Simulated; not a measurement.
## Stability checks on a candidate for NiPt

It was relaxed at this level from a Materials Project cell.

Theory: DFT PBE, scalar-relativistic, plane waves, PAW. Cutoff 420 eV, Γ-centred 20×20×16 mesh (2-atom cell), Gaussian smearing of 0.10 eV, collinear spin.

```yaml
crystal:
  lattice:
    - [2.72034, 0.00000, 0.00000]
    - [0.00000, 2.72034, 0.00000]
    - [0.00000, 0.00000, 3.62617]
  atoms:
    - { symbol: Ni, position: [0.50000, 0.50000, 0.50000] }
    - { symbol: Pt, position: [0.00000, 0.00000, 0.00000] }
```

Formation energies are uncorrected and refer to the elements' standard structures at the same level.

Problem. These tests were run: energy against the elements; phonons at Γ. What do they show?

Solution.

```csv
test,result
energy against the elements,−0.09 eV/atom
phonons at Γ,lowest optical mode 172 cm⁻¹
```

It fails none of these tests. Competing phases weren't compared here. Phonons away from Γ weren't computed.

Spin–orbit coupling, which can matter for Pt, is left out. Another magnetic order may lie lower. The run for the phonons used a 20×20×16 k mesh and Gaussian smearing of 0.20 eV. The cell carries site moments Ni 0.8; Pt 0.4 μB.

Wall-clock times, where recorded: PBE single point (2 atoms), 6.4 s; PBE cell relaxation (2 atoms), 5.4 min; PBE phonon run, 19 min. They ran on one thread of Intel Xeon Platinum 8259CL (Skylake/Cascade Lake). The times give a sense of scale, and aren't a controlled comparison. The hosts were shared, and the program was a development build.
